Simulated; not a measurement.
A plane-wave DFT run (scalar-relativistic PAW potentials unless the input names others): input and command.

```yaml
crystal:
  lattice:
    - [13.7, 0.0, 0.0]
    - [0.0, 12.9, 0.0]
    - [0.0, 0.0, 3.6231422892]
  atoms:
    - { symbol: al, position: [0.3045179824, 0.3895170226, 0.939999081], spin: 0.3 }
    - { symbol: Al, position: [0.5633984757, 0.4260278517, 0.9399937388], spin: 0.3 }
    - { symbol: Al, position: [0.4639123069, 0.6825521882, 0.9399991456], spin: 0.3 }
    - { symbol: Al, position: [0.4314134557, 0.3567069814, 0.4400005376], spin: 0.3 }
    - { symbol: Al, position: [0.681519822, 0.3537004061, 0.4400043088], spin: 0.3 }
    - { symbol: Al, position: [0.5540118127, 0.582144451, 0.440000358], spin: 0.3 }
    - { symbol: "N", position: [0.2953239195, 0.4001747791, 0.4400006391], spin: 0.3 }
    - { symbol: "N", position: [0.5572014468, 0.4298660939, 0.4399932143], spin: 0.3 }
    - { symbol: "N", position: [0.45066666, 0.6857853308, 0.4400007244], spin: 0.3 }
    - { symbol: "N", position: [0.4373816276, 0.3380038708, 0.9399991962], spin: 0.3 }
    - { symbol: "N", position: [0.68845952, 0.3492814798, 0.9400100321], spin: 0.3 }
    - { symbol: "N", position: [0.5721929706, 0.5859491015, 0.9399990242], spin: 0.3 }
basis:
  ecutwfc: 420
kpoints:
  mp_grid: { grid: [1, 1, 7] }
hamiltonian:
  xc: pbe
scf:
  occupations: { method: gaussian, width: 0.05 }
  max_iter: 75
output:
  forces: true
  eigenvalues: true
  stress: true
magnetization:
  spin_polarized: true
```

```bash
dft run input.yaml --threads 4 --pin off --max-ram 11264MiB --backend cpu --events-out ev --progress --plain --runs-dir out
```

What is wrong with this input?

The program refuses it, because of an unknown element (crystal.atoms[0].symbol: "Al" → "al"). With the sound run's settings it is accepted.

Abridged log:
```
Error: YAML parse error: error: line 7 column 17: `al` is not an element symbol (H … Og, case-exact)
 --> <input>:7:17
  |
5 |     - [0.0, 0.0, 3.6231422892]
6 |   atoms:
7 |     - { symbol: al, position: [0.3045179824, 0.3895170226, 0.939999081], spin: 0.…
  |                 ^ `al` is not an element symbol (H … Og, case-exact)
8 |     - { symbol: Al, position: [0.5633984757, 0.4260278517, 0.9399937388], spin: 0…
9 |     - { symbol: Al, position: [0.4639123069, 0.6825521882, 0.9399991456], spin: 0…
  |
```